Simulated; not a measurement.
# AlH3: Field gradients at the nuclei

The cell is a computed structure from the Materials Project (it need not be an observed phase).

Space group Pnnm (No. 58); a = 5.3791, b = 7.3404, c = 5.7477 Å.

```
site  Wyckoff  site symmetry       x       y       z
 Al1       4g            ..m  0.7122  0.9143  0.0000
 Al4       2c          ..2/m  0.5000  0.0000  0.5000
  H7       8h              1  0.2972  0.0840  0.2984
  H8       4g            ..m  0.5982  0.1379  0.0000
  H9       4g            ..m  0.3257  0.8009  0.5000
 H16       2a          ..2/m  0.0000  0.0000  0.0000
```

One atom of each set is listed.

All values are calculated (DFT, PBE, plane waves and PAW, scalar-relativistic, 420 eV cutoff, Γ-centred 5×4×5 k-points, Fermi–Dirac smearing 0.02 eV), not measured.

V_zz is the principal component of the electric field gradient with the largest magnitude, η = (V_xx − V_yy)/V_zz and C_Q = eQV_zz/h.

Al-27: I = 5/2, Q = 146.6 mb; ²H: I = 1, Q = 2.858 mb. Nuclear quadrupole moments: year-2017 set (Pyykkö).

Problem. Which values are expected at the nuclei?

Solution. 

```tsv
site	atoms	first shell	V_zz (10²¹ V/m²)	η	C_Q (MHz)
Al1	4	6 H at 1.67–1.75 Å	-0.78	0.55	-2.77
Al4	2	6 H at 1.71–1.74 Å	0.98	0.16	3.48
H7	8	2 Al at 1.71–1.72 Å, angle 134°; also 1 Al at 3.08 Å	1.22	0.23	0.084
H8	4	2 Al at 1.71–1.75 Å, angle 98°; also 2 Al at 3.09 Å	-0.63	0.82	-0.044
H9	4	2 Al at 1.69–1.74 Å, angle 168°	1.50	0.02	0.104
H16	2	2 Al at 1.67 Å, angle 180°	1.75	0.00	0.121
```

At H9 and H16 V_zz points along the line of its two bonds (within 1°) in each case. At H7 V_zz runs parallel to the line that joins its two neighbours (within 1°).

Hardware: 1 thread of AMD EPYC 7R13 Processor (Zen 3) (x86_64; 4 cores open to the job, memory cap 2.5 GiB, no GPU), a shared host with a load of 0.9 a core. Wall time 21 s, CPU time 21 s, peak memory 0.58 GiB.
